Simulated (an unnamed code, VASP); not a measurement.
**Cross-check of GaP between VASP and the unnamed code**

Wanted: the spread between two codes on one cell, functional and k mesh. The cell is taken from a series of runs on this material, whose earlier steps may have relaxed, scaled, displaced or heated it; both programs get it as it stands.

Main program and level: unnamed code; plane waves, with VASP 6.6.1 beside it; LDA.

## Step 1: The structure

It takes space group I-4m2 (No. 119, tetragonal). The conventional cell has a = 3.893 Å, b = 3.893 Å, c = 5.407 Å, α = 90.00°, β = 90.00°, γ = 90.00°. Nearest to Ga lie 4 P at 2.37 Å. P has 4 Ga at 2.37 Å nearest. Farther neighbours are not listed.

Structure file:

```
Ga P
1.0
     0.00000    2.75250    2.70352
     2.75250    0.00000    2.70352
     2.75250    2.75250    0.00000
Ga P
1 1
Direct
  0.00000 0.00000 0.00000
  0.75000 0.75000 0.75000
```

## Step 2: VASP: single point, LDA, pair 1

With cell and atoms fixed, the geometry can't cause a difference; cores, projectors, grids and the points listed under the comparison can.

Lines of VASP's logs that name or quote its potential files are left out.

INCAR reads:

```
SYSTEM = GaP
PREC = Accurate
ENCUT = 500
EDIFF = 1E-06
NELM = 120
ISMEAR = -1
SIGMA = 0.02
LREAL = .FALSE.
ALGO = Normal
GGA = PW92
NBANDS = 15
LORBIT = 11
LWAVE = .FALSE.
LCHARG = .FALSE.
ISIF = 2
LASPH = .TRUE.
GGA_COMPAT = .FALSE.
EFERMI = MIDGAP
```

POSCAR reads:

```
GaP
1.0
    0.0000000000      2.7525025000      2.7035185734
    2.7525025000      0.0000000000      2.7035185734
    2.7525025000      2.7525025000      0.0000000000
Ga P
1 1
Direct
    0.0000000000      0.0000000000      0.0000000000
    0.7500000000      0.7500000000      0.7500000000
```

KPOINTS reads:

```
Automatic mesh
0
Gamma
8 8 8
0 0 0
```

Potentials, in the order of the species: Ga_d and P (LDA family, release 64).

Command:

```console
$ mpirun -np 1 vasp_std
```

Numbers of over 12 decimals in the logs are rounded to 6 here.

The log of the run:

```text
[banner, memory and clock lines left out]
running    1 mpi-ranks, on    1 nodes
 distrk:  each k-point on    1 cores,    1 groups
 distr:  one band on    1 cores,    1 groups

 POSCAR found type information on POSCAR GaP
 POSCAR found :  2 types and       2 ions
|                                                                             |
|               ----> ADVICE to this user running VASP <----                  |
|                                                                             |
|     You enforced a specific xc type in the INCAR file but a different       |
|     [... a line on the potential file left out ...]
|     I HOPE YOU KNOW WHAT YOU ARE DOING!                                     |
|                                                                             |

 LDA part: xc-table for (Slater(with rela. corr.)+PW92), standard interpolation
 POSCAR, INCAR and KPOINTS ok, starting setup
 FFT: planning ... GRIDC
 FFT: planning ... GRID_SOFT
 FFT: planning ... GRID
 WAVECAR not read
 entering main loop
       N       E                     dE             d eps       ncg     rms          rms(c)
DAV:   1     0.798478216872E+02    0.79848E+02   -0.90173E+03  1810   0.167E+03
DAV:   2    -0.449945168034E+01   -0.84347E+02   -0.80535E+02  2043   0.311E+02
DAV:   3    -0.106347656222E+02   -0.61353E+01   -0.61135E+01  2190   0.680E+01
DAV:   4    -0.107367948430E+02   -0.10203E+00   -0.10200E+00  2184   0.963E+00
DAV:   5    -0.107388461110E+02   -0.20513E-02   -0.20512E-02  2305   0.119E+00    0.425E+00
DAV:   6    -0.104743989660E+02    0.26445E+00   -0.38048E-01  2746   0.107E+01    0.272E+00
DAV:   7    -0.104286507718E+02    0.45748E-01   -0.84260E-02  2322   0.206E+00    0.103E+00
DAV:   8    -0.104238650857E+02    0.47857E-02   -0.11449E-02  2248   0.123E+00    0.175E-01
DAV:   9    -0.104238403261E+02    0.24760E-04   -0.10035E-03  2651   0.431E-01    0.649E-02
DAV:  10    -0.104238422108E+02   -0.18846E-05   -0.47753E-05  2677   0.763E-02    0.270E-02
DAV:  11    -0.104238485678E+02   -0.63570E-05   -0.81235E-06  2286   0.442E-02    0.648E-03
DAV:  12    -0.104238483847E+02    0.18310E-06   -0.44478E-07  1550   0.746E-03
   1 F= -.10423848E+02 E0= -.10423848E+02  d E =-.255697E-16
```

Parts of OUTCAR (step 2):

```text
ion  position               nearest neighbor table
   1  0.000  0.000  0.000-   2 2.37   2 2.37   2 2.37   2 2.37
   2  0.750  0.750  0.750-   1 2.37   1 2.37   1 2.37   1 2.37

  LATTYP: Found a body centered tetragonal cell.
 ALAT       =     3.8926263660
 C/A-ratio  =     1.3890460164

 Subroutine GETGRP returns: Found  8 space group operations
 (whereof  8 operations were pure point group operations)

The static configuration has the point symmetry D_2d.

 Found     59 irreducible k-points:

   k-points           NKPTS =     59   k-points in BZ     NKDIM =     59   number of bands    NBANDS=     15

   dimension x,y,z NGX =    28 NGY =   28 NGZ =   28
   dimension x,y,z NGXF=    56 NGYF=   56 NGZF=   56

   ENCUT  =  500.0 eV  36.75 Ry    6.06 a.u.   7.03  7.03  7.10*2*pi/ulx,y,z

   NELECT =      18.0000    total number of electrons

 k-points in reciprocal lattice and weights: Automatic mesh
   0.00000000  0.00000000  0.00000000       0.002
   0.12500000  0.00000000  0.00000000       0.016
   0.25000000  0.00000000  0.00000000       0.016
   0.37500000  0.00000000  0.00000000       0.016
   0.50000000  0.00000000  0.00000000       0.008
   0.12500000  0.12500000  0.00000000       0.004
   0.25000000  0.12500000  0.00000000       0.016
   0.37500000  0.12500000  0.00000000       0.016
   0.50000000  0.12500000  0.00000000       0.016
[...]
-0.37500000  0.12500000  0.50000000       0.008
  -0.25000000  0.25000000  0.50000000       0.004

 average (electrostatic) potential at core
       1 -66.6802       2 -84.7480

 E-fermi :   5.1227

 k-point     1 :       0.0000    0.0000    0.0000
  band No.  band energies     occupation
    ...
      5     -10.2084      2.00000
      6      -8.0320      2.00000
      7       4.3551      2.00000
      8       4.3551      2.00000
      9       4.4529      2.00000
     10       5.9228      0.00000
     11       8.1591      0.00000
     12       8.1999      0.00000
     13       8.1999      0.00000
     14      12.8279      0.00000
    ...

 k-point     2 :       0.1250    0.0000    0.0000
  band No.  band energies     occupation
    ...
      5     -10.2083      2.00000
      6      -7.8330      2.00000
      7       2.7160      2.00000
      8       4.1183      2.00000
      9       4.1993      2.00000
     10       6.6189      0.00000
     11       8.5104      0.00000
     12       8.5425      0.00000
     13       8.7235      0.00000
     14      13.3919      0.00000
    ...

 k-point     3 :       0.2500    0.0000    0.0000
  band No.  band energies     occupation
    ...
      5     -10.2066      2.00000
      6      -7.2670      2.00000
      7       0.4835      2.00000
      8       3.6732      2.00000
      9       3.7832      2.00000
     10       6.3459      0.00000
     11       9.0148      0.00000
     12       9.0603      0.00000
     13      10.5192      0.00000
     14      13.2704      0.00000
    ...

  Total       -1.0457495     -1.0457495     -0.6991156      0.0000000      0.0000000      0.0000000
  in kB      -40.9000121    -40.9000121    -27.3429146      0.0000000      0.0000000      0.0000000
  external PRESSURE =     -36.3809796 kB  Pullay stress =       0.0000000 kB

  energy-cutoff  :      500.00
  volume of cell :       40.97
      direct lattice vectors                 reciprocal lattice vectors
     0.000000000  2.752502500  2.703518573    -0.181652878  0.181652878  0.184944171
     2.752502500  0.000000000  2.703518573     0.181652878 -0.181652878  0.184944171
     2.752502500  2.752502500  0.000000000     0.181652878  0.181652878 -0.184944171

 POSITION                                       TOTAL-FORCE (eV/Angst)
 -----------------------------------------------------------------------------------
      0.00000      0.00000      0.00000         0.000000      0.000000      0.000000
      4.12875      4.12875      4.05528        -0.000000     -0.000000      0.000000
 -----------------------------------------------------------------------------------
    total drift:                               -0.000001     -0.000001     -0.000001

  FREE ENERGIE OF THE ION-ELECTRON SYSTEM (eV)
  ---------------------------------------------------
  free  energy   TOTEN  =       -10.4238483847 eV

  energy  without entropy=      -10.4238483847  energy(sigma->0) =      -10.42384838

 total charge
# of ion       s       p       d       tot
------------------------------------------
    1        0.875   0.846  10.008  11.729
    2        1.026   1.506   0.000   2.532
--------------------------------------------------
tot          1.900   2.352  10.008  14.260

[... 3 further parts left out ...]
```

The run ends at a pressure of -3.64 GPa.

## Step 3: unnamed code: single point, LDA, pair 1

The unnamed code runs on its default PAW (the set named soft_2) files.

The same cell, functional (in two slightly different forms), mesh and smearing now go to the unnamed code, which takes its cutoff from its data sets.

input.yaml reads:

```yaml
crystal:
  lattice:
    - [0.0, 2.7525025, 2.7035185734]
    - [2.7525025, 0.0, 2.7035185734]
    - [2.7525025, 2.7525025, 0.0]
  atoms:
    - { symbol: Ga, position: [0.0, 0.0, 0.0] }
    - { symbol: P, position: [0.75, 0.75, 0.75] }
kpoints:
  mp_grid: { grid: [8, 8, 8] }
hamiltonian:
  xc: lda
scf:
  occupations: { method: fermi_dirac, width: 0.02 }
  n_extra_bands: 4
output:
  eigenvalues: true
  forces: true
  stress: true
```

Command:

```console
$ dft run input.yaml --threads 14 --pin off --max-ram 73728MiB --backend cpu --events-out ev --progress --plain --runs-dir out
```

The log of the run:

```text
scf.n_extra_bands = 4 over 9 filled bands (N_el = 18.0): the run solves 13 bands
Engine: dft, aarch64-unknown-linux-gnu
Pseudopotentials: kind: paw
Pseudopotential: Ga, paw, valence charge 13, recommended cutoff 420 eV (normal), Ga.paw
Pseudopotential: P, paw, valence charge 5, recommended cutoff 420 eV (normal), P.paw
Functional definition: SPW92
  exchange = slater_x
  correlation = pw_c
Crystal: 2 atoms, lattice volume = 40.965 Å³
Basis set: ecut = 420 eV, 829 PW (Γ)
Bands: 13, of which v1, the nominal top of the filled ones, is band 9 counted from 1 (8 counted from 0)
Symmetry: 8 space group operations
Space group: I-4m2 (ITA 119), of the structure as read, at distance tolerance 3.4e-5 Å
k-points: 59 of 512 (time reversal used)
Non-local potential: Ga, projectors of the file, l = 0: 2, l = 1: 2, l = 2: 3, l = 3: 1
Non-local potential: P, projectors of the file, l = 0: 2, l = 1: 2, l = 2: 2
PAW form: soft (Blöchl's): semilocal exchange-correlation on the pseudo side does not see the compensation charge
PAW frozen core: Ga, regenerated for the run's functional, and the local potential with it (the file was generated under x = pbe(κ = 0.804, μ = 0.219515), c = pbe(β = 0.066725))
PAW frozen core: P, regenerated for the run's functional, and the local potential with it (the file was generated under x = pbe(κ = 0.804, μ = 0.219515), c = pbe(β = 0.066725))
PAW one-centre angular grid: Ga, 590 points (default); XC on 64 Gauss nodes
PAW one-centre angular grid: P, 110 points (default); XC on 64 Gauss nodes
Initial density: superposition of atomic densities (neutral atoms: chi_scale 0, normalization atom), corrected by the library's trained network
Initial wavefunctions: pseudopotential atomic-orbital guess
Functional: x = slater, c = lda
SCF iter   1: F=—  HF=-4433.748551 eV  |F-HF|=—  |Δ(HF+E_count)|=         —  Δρ=6.35e-3  dr2=1.72e-2  ethr=1.77e-3  ⟨swp⟩=6.6  Hψ=5280  notcnv=0
preconditioner: auto → none  [insulator: Δε(μ)=1.277 eV  Ē_g=15.447 eV  σ=0.020 eV  W_gap=1.00  n_scr=14 (ndim 8)  ℏωp=24.6 eV  f_vac=0.013  D(μ)=0.00/eV (n_scr^D=0)  ε∞_Penn≈3.5]
SCF iter   2: F=—  HF=-4433.742763 eV  |F-HF|=—  |Δ(HF+E_count)|=   5.79e-3  Δρ=3.01e-3  dr2=1.70e-3  ethr=9.58e-5  ⟨swp⟩=3.0  Hψ=1699  notcnv=0
SCF iter   3: F=—  HF=-4433.742328 eV  |F-HF|=—  |Δ(HF+E_count)|=   4.35e-4  Δρ=9.91e-4  dr2=3.05e-4  ethr=9.42e-6  ⟨swp⟩=2.0  Hψ=1535  notcnv=0
SCF iter   4: F=—  HF=-4433.742227 eV  |F-HF|=—  |Δ(HF+E_count)|=   1.00e-4  Δρ=3.66e-4  dr2=2.53e-5  ethr=1.70e-6  ⟨swp⟩=2.0  Hψ=1454  notcnv=0
SCF iter   5: F=—  HF=-4433.742223 eV  |F-HF|=—  |Δ(HF+E_count)|=   4.50e-6  Δρ=2.05e-5  dr2=1.07e-7  ethr=1.40e-7  ⟨swp⟩=3.0  Hψ=1313  notcnv=0
SCF iter   6: F=-4433.742223 eV  HF=-4433.742223 eV  |F-HF|=7.73e-9  |Δ(HF+E_count)|=   1.73e-8  Δρ=4.34e-6  dr2=8.60e-9  ethr=5.56e-10  ⟨swp⟩=6.8  Hψ=3909  notcnv=0
SCF 1 converged in 6 iterations: F = -4433.742223 eV  dr2 = 8.60e-9
  greatest PAW one-centre occupation: 0.994 electrons in one spin orbital (limit 2), on the Ga atom at site 0 (counted from 0), in its partial waves of l = 2
SCF converged after 6 iterations
Free energy (F): -4433.742223 eV
Harris-Foulkes:  -4433.742223 eV  (|F-HF|=7.73e-9)
Internal energy: -4433.742223 eV  (E = F + TS)
E sigma→0 (E₀):  -4433.742223 eV
Fermi energy:    7.416245 eV
--- Per-component energies (eV) ---
  E_band       = -66.616732
  E_kinetic    = 186.261847
  E_local      = -2213.796601  (includes V_loc(G=0)·N_el)
  E_nonlocal   = 461.984269
  E_hartree    = 1020.386138
  E_xc         = -129.893702
  E_vxc        = -119.372988  (∫ρ·V_xc dr)
  E_paw        = -2453.035409  (= ΣΔE_a)
  E_vpaw       = -422.468946  (= ΣTr[D̂ρ^β])
  E_aug_tail   = -0.000109  (compensation charges beyond the density's cutoff)
  E_ewald      = -1307.494486
  E_core_change = 1.845831  (= ΣΔE_core)
  E_smearing   = -0.000000  (= −TS)
  E_closure    = -0.000000  (closes the sum)
  Σ components = -4433.742223   (vs F -4433.742223, Δ=0.00e0)
--- Forces (eV/Å), atoms counted from 1 ---
  atom   1  Ga    -0.00000000     0.00000000     0.00000000
  atom   2  P      0.00000000    -0.00000000     0.00000000
  max |Σ_I F_I| component: 1.39e-17 eV/Å
--- Stress (GPa, compression-positive) ---
       -4.103246       0.000000      -0.000000
        0.000000      -4.103246       0.000000
       -0.000000       0.000000      -2.750493
  P = ⅓ Tr σ = -3.6523 GPa (-36.523 kbar)
--- Band table (eV; the first three rows and the last of 59) ---
  k-point 0: bands = [... 5 lower, -5.7381, 6.6590, 6.6590, 6.7570, 8.2004, 10.4559, 10.4964, 10.4964]
  k-point 1: bands = [... 5 lower, -5.5390, 5.0135, 6.4221, 6.5033, 8.9047, 10.8062, 10.8381, 11.0175]
  k-point 2: bands = [... 5 lower, -4.9732, 2.7801, 5.9767, 6.0868, 8.6345, 11.3093, 11.3547, 12.8110]
  k-point 58: bands = [... 5 lower, -2.7409, -0.0243, 3.9437, 3.9437, 8.1329, 8.2674, 17.0223, 17.0223]
```

Run time: 0.51 s. Hardware: 14 threads of Arm Neoverse V2, shared host; peak memory 0.39 GiB.

The run ends at a pressure of -3.65 GPa.

## Step 4: Side by side

Known differences besides the potentials themselves: the cutoff is 420 eV in the unnamed code and 500 eV in VASP; VASP's log shows a relativistic correction to its local exchange, the unnamed code's none. Total energies have different zeros and are not compared.

Compared:

```
              quantity  unnamed  VASP  difference
        pressure (GPa)   -3.65  -3.64       -0.01
gap on the k mesh (eV)   1.335  1.340      -0.004
```

A gap on the mesh is an upper bound, since the band edges may lie between its points.

## Step 5: unnamed code: single point, LDA, pair 2

With cell and atoms fixed, the geometry can't cause a difference; cores, projectors, grids and the points listed under the comparison can. The cell compared in this pair holds 39.79 Å³, against 40.97 Å³ for the pair before.

The cell is taken from a series of runs on this material, whose earlier steps may have relaxed, scaled, displaced or heated it; both programs get it as it stands.

input.yaml, the sections that differ from step 3:

```yaml
crystal:
  lattice:
    - [0.0, 2.6979975, 2.73342575]
    - [2.6979975, 0.0, 2.73342575]
    - [2.6979975, 2.6979975, 0.0]
  atoms:
    - { symbol: Ga, position: [0.0, 0.0, 0.0] }
    - { symbol: P, position: [0.75, 0.75, 0.75] }
# kpoints, hamiltonian, scf, output: as in step 3
```

The log of the run:

```text
[...]
Crystal: 2 atoms, lattice volume = 39.794 Å³
Basis set: ecut = 420 eV, 757 PW (Γ)
Bands: 13, of which v1, the nominal top of the filled ones, is band 9 counted from 1 (8 counted from 0)
Symmetry: 8 space group operations
[...]
k-points: 59 of 512 (time reversal used)
[...]
--- Band table (eV; the first three rows and the last of 59) ---
  k-point 0: bands = [... 5 lower, -5.5900, 7.0077, 7.0843, 7.0843, 8.8078, 10.8323, 10.8323, 10.8612]
  k-point 1: bands = [... 5 lower, -5.3832, 5.3788, 6.7876, 6.8495, 9.4306, 11.1955, 11.2013, 11.4414]
  k-point 2: bands = [... 5 lower, -4.7953, 3.0842, 6.3284, 6.4130, 9.1041, 11.6964, 11.7332, 13.3249]
  k-point 58: bands = [... 5 lower, -2.5508, 0.0697, 4.3518, 4.3518, 8.5839, 8.8049, 17.6178, 17.6178]
[key lines of the parts left out:]
SCF converged after 6 iterations
Free energy (F): -4433.761746 eV
Fermi energy:    7.774433 eV
P = ⅓ Tr σ = -1.3713 GPa (-13.713 kbar)
```

Elapsed: 0.5 s, on 14 threads of Arm Neoverse V2, shared host; peak memory 0.38 GiB.

For the gap on the k-mesh, step 4 gave 1.34; this run, with cell volume -2.9 %, gives 1.40.

## Step 6: VASP: single point, LDA, pair 2

The same cell, functional (in two slightly different forms), mesh and smearing now go to VASP, with its own data sets.

INCAR is that of step 2.

POSCAR reads:

```
GaP
1.0
    0.0000000000      2.6979975000      2.7334257500
    2.6979975000      0.0000000000      2.7334257500
    2.6979975000      2.6979975000      0.0000000000
Ga P
1 1
Direct
    0.0000000000      0.0000000000      0.0000000000
    0.7500000000      0.7500000000      0.7500000000
```

KPOINTS is that of step 2.

Command:

```console
$ mpirun -np 1 vasp_std
```

The log of the run:

```text
[banner, memory and clock lines left out]
running    1 mpi-ranks, on    1 nodes
[...]
[... a notice as in an earlier step ...]

 LDA part: xc-table for (Slater(with rela. corr.)+PW92), standard interpolation
 POSCAR, INCAR and KPOINTS ok, starting setup
[...]
entering main loop
       N       E                     dE             d eps       ncg     rms          rms(c)
DAV:   1     0.801654603636E+02    0.80165E+02   -0.90183E+03  1818   0.169E+03
DAV:   2    -0.435404860499E+01   -0.84520E+02   -0.80925E+02  1994   0.320E+02
DAV:   3    -0.106578402250E+02   -0.63038E+01   -0.62787E+01  2204   0.693E+01
DAV:   4    -0.107680461555E+02   -0.11021E+00   -0.11016E+00  2147   0.989E+00
[...]
DAV:  10    -0.104428271457E+02    0.89087E-06   -0.51843E-05  2737   0.860E-02    0.257E-02
DAV:  11    -0.104428333190E+02   -0.61733E-05   -0.87065E-06  2303   0.452E-02    0.720E-03
DAV:  12    -0.104428331076E+02    0.21135E-06   -0.47116E-07  1480   0.805E-03
   1 F= -.10442833E+02 E0= -.10442833E+02  d E =-.127099E-16
```

Hardware: 1 MPI rank of AMD EPYC 9R45 (Zen 5), shared host.

(Continued in part 2 of 2.)

[Lines on the potential files, build, host, timing and source positions are cut from VASP's logs without a mark.]

[Logs are printed without paths, hosts, clocks, repeated set-up lines and the standing remarks that a program may print on its own settings, such as how far it seeks lower states.]

[Hosts, paths, dates, database ids (printed as entryN), source tags and the programs' standing remarks are cut or masked in the printed files.]

[VASP runs that did not converge can be left out without a line of their own.]
